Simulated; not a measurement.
## BaGa2H2: do energies and stresses tell the same story?

Method: DFT PBE, scalar-relativistic, plane waves, PAW.

Cutoff 420 eV; k points 9×9×8 on the computed 5-atom cell (Γ-centred); Gaussian smearing, width 0.10 eV; no spin polarisation.

Relaxed cell: P-3m1, a = 4.553 Å, b = 4.553 Å, c = 4.940 Å, α = 90.00°, β = 90.00°, γ = 120.00°, 5 atoms in the primitive cell. Whether it is the stable form of this composition wasn't checked.

Energies at zero smearing and pressures from the stress tensor, at volumes with shape and atoms relaxed:
```tsv
V (Å³/atom)	E − E(first) (meV/atom)	P (GPa)
15.613	0.00	6.38
16.145	-17.84	4.42
16.677	-29.62	2.72
17.210	-36.16	1.26
17.742	-38.18	0.01
18.274	-36.34	-1.06
18.806	-31.24	-1.98
19.516	-20.12	-3.00
```

Question: Check P = −dE/dV between neighbouring volumes, and get the bulk modulus from the pressures alone.

Answer: With 1 eV/Å³ = 160.2 GPa:
```
middle V (Å³/atom)  −ΔE/ΔV (GPa) mean P (GPa)
            15.879         5.370         5.400
            16.411         3.548         3.571
            16.943         1.968         1.989
            17.476         0.608         0.632
            18.008        -0.553        -0.528
            18.540        -1.537        -1.519
            19.161        -2.510        -2.490
```

The two differ by 0.03 GPa at most. The mean of two end pressures misses the average over a step by about ΔV² P″/12, up to 0.02 GPa here; with that taken off 0.01 GPa remains. Around V = 17.742 Å³/atom, the two neighbours give B = −V ΔP/ΔV = 17.742 × 2.32 / 1.065 = 38.7 GPa, against B0 = 38.5 GPa from the Birch–Murnaghan fit of the energies.

Cost: 9 runs of about 8.6 core-minutes in all, on Arm Neoverse V1 (shared hosts).